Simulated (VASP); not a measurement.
BaSO4 under changes of volume

One of the cells (17.205 Å³/atom); the others are scaled copies at fixed shape and fractional positions:

```
Ba S O
1.0
     0.00000    3.72328    3.72328
     3.72328    0.00000    3.72328
     3.72328    3.72328    0.00000
Ba S O
1 1 4
Direct
  0.50000 0.50000 0.50000
  0.00000 0.00000 0.00000
  0.88361 0.88361 0.88361
  0.34916 0.88361 0.88361
  0.88361 0.88361 0.34916
  0.88361 0.34916 0.88361
```

The cell comes from a database or a generator and needn't be the stable form of this composition.

* Program: VASP 6.6.1
* Functional: PBE
* Potentials or basis: VASP PAW PBE potentials, release 64 (Ba_sv, S, O)
* Cutoff: 520 eV
* k mesh: 6 × 6 × 6
* Occupations: fermi-dirac, width 0.05 eV
* Spin: no spin polarisation

```tsv
volume (Å³/atom)	energy over the lowest point (meV/atom)	pressure (GPa)	gap on the mesh (eV)	largest force (eV/Å)
15.856	21.54	7.2	4.66	1.486
16.193	8.76	4.5	4.61	0.958
16.530	?	?	?	?
17.205	0.00	-1.9	4.43	0.399
17.542	5.33	-3.6	4.37	0.785
17.880	14.04	-5.1	4.31	1.142
```

**Question.** What does the run at 16.530 Å³/atom give?

**Answer.** Energy over the lowest point 1.30 meV/atom; pressure 2.2 GPa; gap on the mesh 4.55 eV; largest force 0.470 eV/Å.

Worked out: A Birch-Murnaghan fit of order 3 (a polynomial in V^(-2/3)) to the other rows has its minimum at 16.91 Å³/atom with B0 = V·E''(V) = 100 GPa and B' = 4.5 at fixed shape and positions, which overstates the stiffness. It gives 1.26 meV/atom at 16.530 Å³/atom, against the run's 1.30, and -dE/dV = 2.4 GPa, against 2.2. A straight line through the other rows of the gap, of slope -2.93 eV per unit of ln V, gives 4.54 eV, against the run's 4.55.

Energies are extrapolated to zero smearing.

Caveats: spin-orbit coupling is left out, which moves the levels of the heavy elements; forces of over 1 eV/Å show positions far from the minimum, so gaps and moduli don't describe the material at rest (some runs).

A mesh can miss the band edges.

Run times: 6 timed runs behind this (PBE equation of state; inputs of 6 atoms) took 35 to 40 s of wall time each (median 39 s), on one MPI rank of Intel Xeon 6975P-C (Granite Rapids). Launch command: `mpirun -np 1 vasp_std > vasp.out`. The hosts were shared with other jobs, which can slow a run.
